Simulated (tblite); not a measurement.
# BP at GFN2-xTB (tblite): moving one setting at a time

Aim: start from a run with usual settings and see what each changed setting does to the results.

Method: GFN2-xTB (tblite), atoms fixed, no spin polarisation, in tblite 0.8.0.

### Step 1. Starting point

The structure is hexagonal, space group P6_3mc (No. 186). Conventional cell: a = 3.191 Å, b = 3.191 Å, c = 5.295 Å, α = 90.00°, β = 90.00°, γ = 120.00°. B (site symmetry 3m) has 4 P at 1.96 to 1.98 Å as nearest neighbours. P (site symmetry 3m) has 4 B at 1.96 to 1.98 Å as nearest neighbours.

Structure file:

```cif
data_structure
_symmetry_space_group_name_H-M 'P 1'
_symmetry_Int_Tables_number 1
_cell_length_a 3.1908
_cell_length_b 3.1908
_cell_length_c 5.2954
_cell_angle_alpha 90.000
_cell_angle_beta 90.000
_cell_angle_gamma 120.000
_cell_volume 46.69
loop_
_atom_site_label
_atom_site_type_symbol
_atom_site_fract_x
_atom_site_fract_y
_atom_site_fract_z
_atom_site_occupancy
B1 B 0.66667 0.33333 0.50043 1
B2 B 0.33333 0.66667 0.00043 1
P1 P 0.66667 0.33333 0.87457 1
P2 P 0.33333 0.66667 0.37457 1
```

The structure type (database structure) is imposed and need not be the compound's stable one.

### Step 2. The reference run

run.py

```python
import json
from ase import Atoms
from ase.build import make_supercell
from ase.units import Bohr, GPa, Hartree
from tblite.interface import Calculator

atoms = Atoms(['B', 'B', 'P', 'P'],
              cell=[[3.190816, 0.0, -0.0], [-1.595408, 2.763328, -0.0], [0.0, -0.0, 5.295366]],
              scaled_positions=[[0.666667, 0.333333, 0.50043], [0.333333, 0.666667, 0.00043], [0.666667, 0.333333, 0.87457], [0.333333, 0.666667, 0.37457]],
              pbc=True)
cluster = make_supercell(atoms, [[3, 0, 0], [0, 3, 0], [0, 0, 2]])
calc = Calculator('GFN2-xTB', cluster.numbers, cluster.positions / Bohr, lattice=cluster.cell[:] / Bohr, periodic=cluster.pbc)
calc.set('temperature', 0.02 / Hartree)
calc.set('max-iter', 150)
res = calc.singlepoint()
levels = res.get('orbital-energies') * Hartree
nv = round(res.get('orbital-occupations').sum() / 2)
cells = len(cluster) // len(atoms)
out = {'energy_per_cell': res.get('energy') * Hartree / cells, 'homo': levels[nv - 1], 'lumo': levels[nv],
       'stress': (-res.get('virial') * Hartree / cluster.get_volume() / GPa).tolist(), 'charges': res.get('charges')[:len(atoms)].tolist(), 'electrons': 2 * nv / cells}
json.dump(out, open('results.json', 'w'))
for key, value in out.items():
    print(key, value)
```

On the command line:

```bash
python run.py
```

The log of the run:

```text
------------------------------------------------------------
  cycle        total energy    energy error   density error
------------------------------------------------------------
      1     -132.6111171242  -1.3354286E+02   3.5932330E-01
      2     -113.1830571042   1.9428060E+01   4.2850717E-01
      3     -133.4436418440  -2.0260585E+01   1.7644119E-01
      4     -134.8657590919  -1.4221172E+00   6.2162996E-02
      5     -135.8109611975  -9.4520211E-01   1.7304462E-02
      6     -135.8686647307  -5.7703533E-02   3.9486823E-03
      7     -135.8723413772  -3.6766465E-03   6.0820864E-04
      8     -135.8723648104  -2.3433163E-05   4.3385354E-04
      9     -135.8723760054  -1.1195026E-05   3.0793951E-04
     10     -135.8723863132  -1.0307825E-05   9.3386256E-05
     11     -135.8723881669  -1.8536988E-06   2.0820413E-05
     12     -135.8723881714  -4.5007766E-09   9.9095213E-06
------------------------------------------------------------

 total:                                   7.086 sec
energy_per_cell -205.40422247694616
homo -8.708295603317099
lumo -6.664092849540641
stress [[5.851249743492126, -0.00022209155931229304, 1.981564931452012e-06], [-0.00022209155931124773, 5.850958780517912, -1.1440559121057397e-06], [1.981564931316768e-06, -1.1440559119136235e-06, 2.6189783086581655]]
charges [0.197753590007274, 0.19770624213288301, -0.19772279282834135, -0.1977925158033513]
electrons 16.0
```

Run time: 7.8 s. Hardware: 1 thread of Arm Neoverse V1, shared host; peak memory 0.12 GiB.

Gap 2.04 eV; pressure 4.8 GPa. The 72 atoms of the cluster fold only a few k-points onto the zone centre, so gap and energy may not be converged in the cluster's size.

### Step 3. Change: accuracy = 0.01

run.py: that of step 2 with these lines changed.

```diff
@@ -14,2 +14,3 @@
 calc.set('max-iter', 150)
+calc.set('accuracy', 0.01)
 res = calc.singlepoint()
```

On the command line:

```bash
python run.py
```

The log of the run:

```text
------------------------------------------------------------
  cycle        total energy    energy error   density error
------------------------------------------------------------
      1     -132.6111171242  -1.3354286E+02   3.5932330E-01
      2     -113.1830571042   1.9428060E+01   4.2850717E-01
      3     -133.4436418440  -2.0260585E+01   1.7644119E-01
      4     -134.8657590919  -1.4221172E+00   6.2162996E-02
      5     -135.8109611975  -9.4520211E-01   1.7304462E-02
      6     -135.8686647307  -5.7703533E-02   3.9486823E-03
      7     -135.8723413772  -3.6766465E-03   6.0820864E-04
      8     -135.8723648104  -2.3433163E-05   4.3385354E-04
      9     -135.8723760054  -1.1195026E-05   3.0793951E-04
     10     -135.8723863132  -1.0307825E-05   9.3386256E-05
     11     -135.8723881669  -1.8536988E-06   2.0820413E-05
     12     -135.8723881714  -4.5007766E-09   9.9095213E-06
     13     -135.8723881918  -2.0385642E-08   3.9265209E-06
     14     -135.8723881941  -2.2693598E-09   1.9829051E-06
     15     -135.8723881949  -8.7410967E-10   4.2438487E-07
     16     -135.8723881950  -2.9899638E-11   2.6799810E-07
     17     -135.8723881950  -9.6633812E-12   1.8617785E-07
------------------------------------------------------------

 total:                                   7.294 sec
energy_per_cell -205.4042225125758
homo -8.708320640955385
lumo -6.664137176158701
stress [[5.851351764282097, -0.0002222139065531764, 1.982191442075756e-06], [-0.0002222139065532019, 5.85106066006742, -1.1444176454807708e-06], [1.982191442131618e-06, -1.1444176460805664e-06, 2.619104151895999]]
charges [0.19779292091224332, 0.19774607670754274, -0.19776137750743117, -0.19783093207384014]
electrons 16.0
```

It took 8 s on 1 thread of Arm Neoverse V1, shared host; peak memory 0.12 GiB.

Against the reference run the gap moves by 0.00 eV and the energy by 0.0 meV/atom.

### Step 4. Change: accuracy = 10.0

run.py: that of step 3 with these lines changed.

```diff
@@ -14,3 +14,3 @@
 calc.set('max-iter', 150)
-calc.set('accuracy', 0.01)
+calc.set('accuracy', 10.0)
 res = calc.singlepoint()
```

On the command line:

```bash
python run.py
```

The log of the run:

```text
------------------------------------------------------------
  cycle        total energy    energy error   density error
------------------------------------------------------------
      1     -132.6111201264  -1.3354286E+02   3.5932322E-01
      2     -113.1830981861   1.9428022E+01   4.2850697E-01
      3     -133.4436457416  -2.0260548E+01   1.7644116E-01
      4     -134.8657646984  -1.4221190E+00   6.2162848E-02
      5     -135.8109580557  -9.4519336E-01   1.7304724E-02
      6     -135.8686643282  -5.7706273E-02   3.9487284E-03
      7     -135.8723410627  -3.6767345E-03   6.0823126E-04
      8     -135.8723645062  -2.3443525E-05   4.3384121E-04
      9     -135.8723757014  -1.1195108E-05   3.0792084E-04
     10     -135.8723860063  -1.0304981E-05   9.3382640E-05
     11     -135.8723878598  -1.8534958E-06   2.0820272E-05
------------------------------------------------------------

 total:                                   6.579 sec
energy_per_cell -205.40422200591263
homo -8.708305337090756
lumo -6.664160240377995
stress [[5.851302699179197, -0.00022213373330610918, 1.9813326849961014e-06], [-0.00022213373330698028, 5.851011687561891, -1.1439287201642646e-06], [1.981332685011509e-06, -1.1439287208703018e-06, 2.6190075906824752]]
charges [0.1977812324197974, 0.19776372052507152, -0.19774039431952303, -0.1978026003438332]
electrons 16.0
```

It took 7.3 s on 1 thread of Arm Neoverse V1, shared host; peak memory 0.12 GiB.

Against the reference run the gap moves by 0.00 eV and the energy by 0.0 meV/atom.

### Step 5. Change: mixer-damping = 0.7

run.py: that of step 4 with these lines changed.

```diff
@@ -14,3 +14,3 @@
 calc.set('max-iter', 150)
-calc.set('accuracy', 10.0)
+calc.set('mixer-damping', 0.7)
 res = calc.singlepoint()
```

On the command line:

```bash
python run.py
```

The log of the run:

```text
------------------------------------------------------------
  cycle        total energy    energy error   density error
------------------------------------------------------------
      1     -132.6111171242  -1.3354286E+02   3.5932330E-01
      2     -36.36183917417   9.6249278E+01   6.4119374E-01
      3     -124.9619130630  -8.8600074E+01   1.8642393E-01
      4     -135.8646432038  -1.0902730E+01   1.7438204E-02
      5     -135.8642581025   3.8510131E-04   8.8572458E-03
      6     -135.8723005129  -8.0424104E-03   1.4011270E-03
      7     -135.8722011627   9.9350169E-05   9.5962859E-04
      8     -135.8722849414  -8.3778713E-05   7.3271179E-04
      9     -135.8722779511   6.9903080E-06   6.2906984E-04
     10     -135.8723873508  -1.0939969E-04   1.1149955E-04
     11     -135.8723876725  -3.2164849E-07   6.6367219E-05
     12     -135.8723881939  -5.2146916E-07   4.8236599E-06
------------------------------------------------------------

 total:                                   7.027 sec
energy_per_cell -205.40422251100583
homo -8.708307036299773
lumo -6.664115816066854
stress [[5.851382409268294, -0.00022239082104624525, 1.982018979728704e-06], [-0.0002223908210442869, 5.851091101526281, -1.1443187624618014e-06], [1.982018979709389e-06, -1.1443187629332362e-06, 2.619128345430768]]
charges [0.19777971306336406, 0.19773438801352206, -0.19775627270274554, -0.1978253953786943]
electrons 16.0
```

Run time: 7.8 s. Hardware: 1 thread of Arm Neoverse V1, shared host; peak memory 0.12 GiB.

Against the reference run the gap moves by 0.00 eV and the energy by 0.0 meV/atom.

### Step 6. Change: temperature = 2.0

run.py: that of step 5 with these lines changed.

```diff
@@ -12,5 +12,4 @@
 calc = Calculator('GFN2-xTB', cluster.numbers, cluster.positions / Bohr, lattice=cluster.cell[:] / Bohr, periodic=cluster.pbc)
-calc.set('temperature', 0.02 / Hartree)
+calc.set('temperature', 2.0 / Hartree)
 calc.set('max-iter', 150)
-calc.set('mixer-damping', 0.7)
 res = calc.singlepoint()
```

On the command line:

```bash
python run.py
```

The log of the run:

```text
------------------------------------------------------------
  cycle        total energy    energy error   density error
------------------------------------------------------------
      1     -133.5846280292  -1.3451637E+02   3.7521554E-01
      2     -90.30717259718   4.3277455E+01   5.3804737E-01
      3     -138.4887913096  -4.8181619E+01   2.4158611E-01
      4     -139.7382566799  -1.2494654E+00   3.7643755E-02
      5     -140.1412180038  -4.0296132E-01   1.0755651E-02
      6     -140.1578960892  -1.6678085E-02   2.9811685E-03
      7     -140.1589756479  -1.0795586E-03   1.8284357E-03
      8     -140.1581805257   7.9512220E-04   2.5290196E-03
      9     -140.1597368624  -1.5563367E-03   9.7783377E-04
     10     -140.1598769012  -1.4003880E-04   6.1557473E-04
     11     -140.1599339072  -5.7006007E-05   2.8912539E-04
     12     -140.1599494749  -1.5567643E-05   1.2581008E-04
     13     -140.1599536464  -4.1715307E-06   4.8975317E-05
     14     -140.1599540118  -3.6545319E-07   3.0512157E-05
     15     -140.1599542028  -1.9091368E-07   1.4282884E-05
------------------------------------------------------------

 total:                                   7.258 sec
energy_per_cell -211.88592327605457
homo -8.185037302198698
lumo -5.657644425498434
stress [[29.24350609373912, -0.0009185568935008674, 5.40074538478471e-06], [-0.0009185568935004161, 29.242441055852762, -3.1181411168794e-06], [5.400745384724953e-06, -3.118141116903002e-06, 25.81500073600085]]
charges [0.15637842519566614, 0.1563459242571914, -0.15633611308641676, -0.15647083385812632]
electrons 16.0
```

Run time: 8 s. Hardware: 1 thread of Arm Neoverse V1, shared host; peak memory 0.12 GiB.

Against the reference run the gap moves by +0.48 eV and the energy by -1620.4 meV/atom. At a high electronic temperature the free energy holds a large −TS term.

### Step 7. Change: cluster = 1x1x1

run.py: that of step 6 with these lines changed.

```diff
@@ -10,5 +10,5 @@
               pbc=True)
-cluster = make_supercell(atoms, [[3, 0, 0], [0, 3, 0], [0, 0, 2]])
+cluster = make_supercell(atoms, [[1, 0, 0], [0, 1, 0], [0, 0, 1]])
 calc = Calculator('GFN2-xTB', cluster.numbers, cluster.positions / Bohr, lattice=cluster.cell[:] / Bohr, periodic=cluster.pbc)
-calc.set('temperature', 2.0 / Hartree)
+calc.set('temperature', 0.02 / Hartree)
 calc.set('max-iter', 150)
```

On the command line:

```bash
python run.py
```

The log of the run:

```text
------------------------------------------------------------
  cycle        total energy    energy error   density error
------------------------------------------------------------
      1     -6.610237656195  -6.6620012E+00   4.7582770E-01
      2     -4.613805147269   1.9964325E+00   6.5066473E-01
      3     -6.775546252722  -2.1617411E+00   3.1506871E-01
      4     -6.215452547555   5.6009371E-01   2.5265921E-01
      5     -6.220683854434  -5.2313069E-03   2.5170118E-01
      6     -6.757824473746  -5.3714062E-01   1.0403912E-01
      7     -6.853087732183  -9.5263258E-02   3.0095861E-02
      8     -6.852815716446   2.7201574E-04   2.4464504E-02
      9     -6.843388071298   9.4276451E-03   4.1680483E-02
     10     -6.853868644690  -1.0480573E-02   1.0186523E-02
     11     -6.854188546164  -3.1990147E-04   4.9520768E-03
     12     -6.854268708564  -8.0162401E-05   5.9171905E-04
     13     -6.854270540174  -1.8316098E-06   8.5298571E-04
     14     -6.854270846514  -3.0633976E-07   2.7416498E-04
     15     -6.854271339792  -4.9327791E-07   7.0630065E-05
     16     -6.854271393760  -5.3968416E-08   1.4342773E-05
------------------------------------------------------------

 total:                                   0.594 sec
energy_per_cell -186.5142248113908
homo -8.933379633134972
lumo -6.498393559315224
stress [[95.87404290318932, -0.0002160699383844759, 4.669389874568145e-06], [-0.00021606993838582683, 95.87377183507424, -2.695825461090773e-06], [4.669389873980214e-06, -2.6958254587973196e-06, 15.998187420584944]]
charges [0.2028267702077422, 0.20281328262752485, -0.20279726259680594, -0.20284279023846533]
electrons 16.0
```

Run time: 1.3 s. Hardware: 1 thread of Arm Neoverse V1, shared host; peak memory 0.09 GiB.

Against the reference run the gap moves by +0.39 eV and the energy by +4722.5 meV/atom. One cell at the zone centre alone can't describe the crystal.

### Step 8. Results

| change | ends | gap (eV) | energy (meV/atom) | pressure (GPa) | time |
| --- | --- | --- | --- | --- | --- |
| none | converged | 2.04 | 0 | 4.8 | 7.8 s |
| accuracy = 0.01 | converged | 0.00 | 0.0 | 0.0 | 8 s |
| accuracy = 10.0 | converged | 0.00 | 0.0 | 0.0 | 7.3 s |
| mixer-damping = 0.7 | converged | 0.00 | 0.0 | 0.0 | 7.8 s |
| temperature = 2.0 | converged | +0.48 | -1620.4 | +23.3 | 8 s |
| cluster = 1x1x1 | converged | +0.39 | +4722.5 | +64.5 | 1.3 s |

The first row holds values, the others changes from it. Keys are the program's: temperature in eV (tblite) or K (CP2K), cutoffs in Ry, CUTOFP in Å. Among the numerical settings, cluster = 1x1x1 moves the energy most (+4722.5 meV/atom). The changed runs test settings; they are no properties of the crystal.
